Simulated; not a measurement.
# LaSbO₄: field gradients at two levels of theory

Cell: a Materials Project structure (computed, not necessarily an observed phase).

```cif
data_LaSbO4
_symmetry_space_group_name_H-M 'P2_1/c'
_symmetry_Int_Tables_number 14
_cell_length_a 5.4106
_cell_length_b 5.0861
_cell_length_c 13.6232
_cell_angle_alpha 90.000
_cell_angle_beta 109.264
_cell_angle_gamma 90.000
loop_
_atom_site_label
_atom_site_type_symbol
_atom_site_symmetry_multiplicity
_atom_site_Wyckoff_symbol
_atom_site_fract_x
_atom_site_fract_y
_atom_site_fract_z
La La 4 e 0.3452 0.8033 0.3363
Sb Sb 4 e 0.0817 0.7515 0.0694
O9 O 4 e 0.2438 0.4361 0.0266
O13 O 4 e 0.0083 0.6025 0.1874
O17 O 4 e 0.8641 0.0720 0.0559
O21 O 4 e 0.4138 0.8762 0.1665
```

One atom of each set is listed.

First run. Method: Kohn–Sham DFT, PBE, plane waves and PAW, scalar-relativistic, 420 eV cutoff, Γ-centred 5×5×2 k-points, Fermi–Dirac smearing 0.02 eV.

| site | V_zz (10²¹ V/m²) | η |
| --- | --- | --- |
| La | 10.22 | 0.86 |
| Sb | 3.57 | 0.84 |
| O9 | -7.15 | 0.88 |
| O13 | 8.75 | 0.09 |
| O17 | -8.18 | 0.75 |
| O21 | 8.29 | 0.21 |

Second run. The same atoms and settings, except that spin–orbit coupling is included (fully relativistic PAW files).

Problem. What does the second run give?

Solution. 

```json
{"site": "La", "V_zz": "10.26", "η": "0.86", "change of V_zz": "+0.04"}
{"site": "Sb", "V_zz": "3.55", "η": "0.84", "change of V_zz": "-0.02"}
{"site": "O9", "V_zz": "-7.17", "η": "0.88", "change of V_zz": "-0.02"}
{"site": "O13", "V_zz": "8.77", "η": "0.09", "change of V_zz": "+0.02"}
{"site": "O17", "V_zz": "-8.20", "η": "0.75", "change of V_zz": "-0.02"}
{"site": "O21", "V_zz": "8.31", "η": "0.21", "change of V_zz": "+0.02"}
```

The largest change of V_zz is on La, from 10.22 to 10.26. In per cent, |V_zz| changes by 0 on La, -1 on Sb, 0 on O (all sites that start above 0.5).

At this cell the principal stresses reach 5 GPa in size with PBE, which can matter for small gradients. The largest force is 0.5 eV/Å, so the atoms aren't at the calculated equilibrium and relaxing them would move these values. With these PAW files V_zz is typically within 2 to 3 % of all-electron values, but misses above 10 % occur on Sb.

Run times: of two timed runs behind this (inputs of 24 atoms), the shorter took 3 min of wall time and the longer 30 min, on one thread of Intel Xeon at 2.5 GHz (Skylake/Cascade Lake). Launch command: `dft run input.yaml --threads 1 --pin off --max-ram 3072MiB --backend cpu --events-out ev --progress --plain --runs-dir out`. The hosts were shared with other jobs. The program was a development build.
